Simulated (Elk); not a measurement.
# Core levels of Tb

```
CELL_PARAMETERS angstrom
-2.01000 2.01000 2.01000
2.01000 -2.01000 2.01000
2.01000 2.01000 -2.01000
ATOMIC_POSITIONS crystal
Tb 0.00000 0.00000 0.00000
```

The cell comes from COD entry 1522529, which wasn't checked; take it as a given geometry.

Where the f shell is localised, expect the real compound to differ from this run without U.

Runs of this kind can end on a higher state of the open shell or of the magnetic order, so this needn't be the ground state of the method.

Theory: DFT, PBE, all-electron APW+lo, Dirac cores, scalar-relativistic bands in Elk 11.2.3 with local patches.

Settings: a Γ-centred 10×10×10 k mesh, Fermi–Dirac smearing of 0.0272 eV, R·Kmax = 8 on the mean sphere radius, lmax = 10, spin-polarised from start moments Tb up, ending with a cell moment of 5.81 μB; no run of a second program bears this one out, and levels, gaps and moments can depend on Elk's basis and start.

Levels are Kohn–Sham eigenvalues in eV below the Fermi level. Cores are solved by the Dirac equation on point nuclei, without Breit or QED terms; the bands are scalar-relativistic. These are initial-state values: measured binding energies are usually larger (except deep s levels of the heaviest atoms), while splittings and shifts carry over better.

Tb (sphere radius 2.80 bohr, 63.11 e inside): 1s 51805.5, 2s 8582.8, 2p1/2 8155.4, 2p3/2 7408.8, 3s 1903.71, 3p1/2 1718.06, 3p3/2 1563.93, 3d3/2 1244.42, 3d5/2 1210.80, 4s 376.68, 4p1/2 303.93, 4p3/2 269.53, 4d3/2 149.76, 4d5/2 143.53

(1) What are the spin–orbit splittings of the core shells of Tb?

Answers

(1) 2p 746.6 eV, 3p 154.1 eV, 3d 33.6 eV, 4p 34.4 eV, 4d 6.2 eV.

Time and hardware: the Elk run behind this took 2 min on one thread (processor not recorded).
